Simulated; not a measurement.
The crystal of ScCu (Pm-3m), relaxed at this level, has 17.30 Å³/atom and no gap on the mesh:

```xyz
2
Lattice="3.2587 0.0000 0.0000 0.0000 3.2587 0.0000 0.0000 0.0000 3.2587" Properties=species:S:1:pos:R:3 pbc="T T T"
Sc    1.6293    1.6293    1.6293
Cu    0.0000    0.0000    0.0000
```

In a supercell of 16 atoms, Cu and Sc atoms were exchanged at random. Each cell was relaxed without symmetry on coarser meshes and computed once more; the crystal stands on its own mesh of 14×14×14. Theory: DFT PBE, scalar-relativistic, plane waves, PAW.

Settings: cutoff 420 eV, Γ-centred mesh 6×5×6 on the computed 16-atom cell, Gaussian smearing of 0.10 eV; no spin polarisation.

**Question.** How do energy, volume and gap follow the disorder?

**Answer.** One draw a row:

| pairs exchanged | E − E(crystal) (meV/atom) | per exchange (eV) | V/V(crystal) | gap on mesh (eV) | P (GPa) | largest force (eV/Å) |
| --- | --- | --- | --- | --- | --- | --- |
| 1 | 115.9 | 1.85 | 1.013 | 0.00 | 0.1 | 0.04 |
| 2 | 106.6 | 0.85 | 1.038 | 0.00 | 0.0 | 0.07 |
| 4 | 133.9 | 0.54 | 1.043 | 0.00 | 0.1 | 0.04 |

In the cells with 2 and 4 exchanged, atoms moved by over 0.9 Å or the cell stretched by over 10 %: the lattice didn't survive, so the figure per defect isn't a defect energy.

Cost: 6 runs of about 60 core-minutes in all (earlier runs that led there not counted), on Intel Xeon Platinum 8375C (Ice Lake) (shared hosts).